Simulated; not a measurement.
**Calculated field gradients at the nuclei for K3VS4**

The cell is a Materials Project structure (computed, not necessarily an observed phase) whose atoms were relaxed with PBE, the cell held.

```
CELL_PARAMETERS angstrom
9.15111 0.00000 0.00000
0.00000 10.58299 0.00000
0.00000 0.00000 9.20845
ATOMIC_POSITIONS crystal
K 0.05310 0.95501 0.20772
K 0.13807 0.25000 0.41670
K 0.36193 0.75000 0.91670
K 0.63807 0.25000 0.08330
K 0.86193 0.75000 0.58330
K 0.94690 0.45501 0.79228
K 0.55310 0.54499 0.29228
K 0.44690 0.04499 0.70772
K 0.55310 0.95501 0.29228
K 0.05310 0.54499 0.20772
K 0.44690 0.45501 0.70772
K 0.94690 0.04499 0.79228
V 0.78332 0.75000 0.01438
V 0.71668 0.25000 0.51438
V 0.28332 0.75000 0.48562
V 0.21668 0.25000 0.98562
S 0.33174 0.08188 0.05104
S 0.19751 0.25000 0.75205
S 0.30249 0.75000 0.25205
S 0.69751 0.25000 0.74795
S 0.80249 0.75000 0.24795
S 0.99975 0.25000 0.07980
S 0.50025 0.75000 0.57980
S 0.49975 0.25000 0.42020
S 0.00025 0.75000 0.92020
S 0.66826 0.58188 0.94896
S 0.83174 0.41812 0.44896
S 0.16826 0.91812 0.55104
S 0.66826 0.91812 0.94896
S 0.33174 0.41812 0.05104
S 0.16826 0.58188 0.55104
S 0.83174 0.08188 0.44896
```

Atom numbers follow the list; atoms alike are taken as one site, whose name carries the number of the first.

Method: Kohn–Sham DFT, PBE, plane waves and PAW, scalar-relativistic, 420 eV cutoff, Γ-centred 3×3×3 k-points, Fermi–Dirac smearing 0.02 eV.

Conventions: |V_zz| ≥ |V_yy| ≥ |V_xx|, η = (V_xx − V_yy)/V_zz, C_Q = eQV_zz/h.

K-39: I = 3/2, Q = 60.30 mb; V-51: I = 7/2, Q = -52.00 mb; 33S: I = 3/2, Q = -69.40 mb. Q values from Pyykkö, Mol. Phys. 116, 1328 (2018).

Q: What field gradients does the calculation give at each kind of site?

A: 

```
site    atoms (order as listed)                                            first shell  V_xx, V_yy, V_zz (10²¹ V/m²)     η  C_Q (MHz)
  K1       1, 6, 7, 8, 9, 10, …                 7 S at 3.18–3.46 Å; also 1 K at 3.75 Å            -0.20, -1.02, 1.23  0.67       1.79
  K2                 2, 3, 4, 5  7 S at 3.14–3.73 Å; also 2 K at 3.75 Å, 2 S at 4.20 Å            -0.30, -1.28, 1.58  0.62       2.31
   V             13, 14, 15, 16                                     4 S at 2.15–2.17 Å            0.092, 0.56, -0.66  0.72      0.825
 S17  17, 26, 27, 28, 29, 30, …                 1 V at 2.15 Å; also 3 K at 3.22–3.33 Å            -0.36, -0.47, 0.83  0.13      -1.40
 S18             18, 19, 20, 21                 1 V at 2.16 Å; also 5 K at 3.14–3.18 Å            -0.47, -1.20, 1.67  0.44      -2.80
 S22             22, 23, 24, 25                      1 V at 2.17 Å; also 1 K at 3.31 Å            -0.13, -0.67, 0.80  0.66      -1.34
```

At S18 and S22 V_zz points along its bond to V (within 8°) in each case.

Run time: the run behind this (32 atoms in its input) took 43 s on 4 threads of AMD EPYC 9R14 (Zen 4), with a peak memory of 3.4 GiB. Command: `dft run input.yaml --threads 4 --pin off --max-ram 8192MiB --backend cpu --events-out ev --progress --plain --runs-dir out`. The host was shared with other jobs. The program was a development build.
